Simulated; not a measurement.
## MgSe: what symmetry allows forces and stress to be

```
CELL_PARAMETERS angstrom
0.00000 2.72550 2.72550
2.72550 0.00000 2.72550
2.72550 2.72550 0.00000
ATOMIC_POSITIONS crystal
Mg 0.00000 0.00000 0.00000
Se 0.52752 0.47248 0.52752
```

Method: DFT PBE, scalar-relativistic, plane waves, PAW.

Settings: cutoff 420 eV, Γ-centred mesh 8×8×8 on the computed 2-atom cell, Gaussian smearing of 0.02 eV; no spin polarisation.

This distorted cell has space group I4mm, with 8 operations.

**Question.** Without a calculation: in which directions can each atom feel a force?

**Answer.** A force must be left unchanged by every operation that keeps its atom in place, so it lies in the space that those operations leave fixed. Atoms that the group maps onto each other feel forces of one size.
```csv
atom,site symmetry,operations at the site,equivalent to atom,allowed force (Cartesian)
Mg1,4mm,8,1,"along (0.00, 1.00, 0.00)"
Se2,4mm,8,2,"along (0.00, 1.00, 0.00)"
```

That leaves 2 independent force components of 6, tied by 1 condition that the forces sum to zero, so 1 remains. A relaxation in this cell that keeps the symmetry moves the atoms in these directions alone.

**Question.** And the stress tensor?

**Answer.** It must be invariant under the point group, which leaves 2 independent components: yz, xz, xy vanish; xx = zz.

**Question.** Do the computed values obey this?

**Answer.** Yes. Forces (eV/Å):
```
Mg1  0.000  0.420  0.000
Se2  0.000 -0.420  0.000
```

Stress (GPa, compression positive, xx yy zz yz xz xy): 1.87 4.14 1.87 0.00 0.00 0.00. The program imposes the same operations on density, forces and stress, so this confirms the analysis and is no independent test of the calculation.

The PBE single point behind this (2 atoms in its input) took 8.5 s of wall time on one thread (processor not recorded). The command was `dft run input.yaml --threads 1 --pin off --max-ram 1331MiB --backend cpu --events-out ev --progress --plain --runs-dir out`. The program was a development build.
